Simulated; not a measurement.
# Y: the change of energy less free atoms and pressure with volume per atom

All results are calculated. Periodic Kohn-Sham DFT of a crystal at fixed atoms; pressure and stress are positive in compression; the energy is the free energy less that of spherical unpolarised free atoms; site moments are those in the method's own spheres, positive along +z.

Cell of the first row (space group Fm-3m, No. 225):
```
cell vectors (Å)
   0.0000     2.4347     2.4347
   2.4347     0.0000     2.4347
   2.4347     2.4347     0.0000
atoms (fractions of the cell vectors)
Y   0.00000  0.00000  0.00000
```

Settings of every row: method all-electron LAPW; functional PBE; relativity scalar; k mesh 14x14x14; filling fermi-dirac; smearing width 0.03 eV; basis error target 1 meV/atom; nucleus gaussian.

Atom start moment: 0 on all atoms.

| row | volume per atom (Å³) | energy less free atoms (eV/atom) | pressure (GPa) |
| --- | --- | --- | --- |
| 1 | 28.865 | -4.5038 | 5.503 |
| 2 | 29.77 | -4.5302 | 3.859 |
| 3 | 30.691 | ? | ? |
| 4 | 31.612 | -4.5578 | 1.065 |
| 5 | 32.532 | -4.5605 | -0.1 |

Question: what energy less free atoms and pressure should row 3 give?

Worked fit of energy less free atoms. Take u = (V_r/V)^(2/3) − 1 with V_r = 30.691 Å³ an atom, which is twice the finite (Eulerian) strain; such expansions in the strain, on which the Birch-Murnaghan equation of state is built, carry the rest volume and the bulk modulus. The shown rows have u = 0.04174, 0.02052, -0.01952, -0.03809. Least squares give energy less free atoms = −4.54801 + 0.6775 × u + 9.157 × u² eV/atom; a straight line predicts inner rows, each left out in turn, worse (root mean square 0.0084 against 0.00013 eV/atom). The rows lie off it by 0.0000, 0.0001, -0.0001, 0.0000. Its lowest point lies at u = -0.0370, or V = 32.48 Å³ an atom, and the curvature there gives the bulk modulus at fixed shape and fractions, B = (4/9)(1 + u)² E″(u)/V = 37.2 GPa. The withheld row has u = 0, so the fit gives −4.54801 + 0.6775 × (0) + 9.157 × (0)² = -4.5480 eV/atom.

The calculation gave -4.548 eV/atom. The fit meets it to the printed digit.

Worked fit of pressure. Take u = (V_r/V)^(2/3) − 1 with V_r = 30.691 Å³ an atom, which is twice the finite (Eulerian) strain; such expansions in the strain, on which the Birch-Murnaghan equation of state is built, carry the rest volume and the bulk modulus. The shown rows have u = 0.04174, 0.02052, -0.01952, -0.03809. Least squares give pressure = 2.3777 + 69.721 × u + 123.16 × u² GPa; a straight line predicts inner rows, each left out in turn, worse (root mean square 0.11 against 0.0032 GPa). The rows lie off it by 0.001, -0.001, 0.001, -0.001. The pressure vanishes at u = -0.0365, or V = 32.45 Å³ an atom, and there the bulk modulus at fixed shape and fractions is B = −V dP/dV = (2/3)(1 + u) dP/du = 39 GPa. The withheld row has u = 0, so the fit gives 2.3777 + 69.721 × (0) + 123.16 × (0)² = 2.378 GPa.

The calculation gave 2.378 GPa. The fit meets it to the printed digit.

Timing: 5 timed runs behind this needed 5.4 to 8.4 s of wall time each (median 5.7 s), on one thread (processor not recorded). The program was a development build.
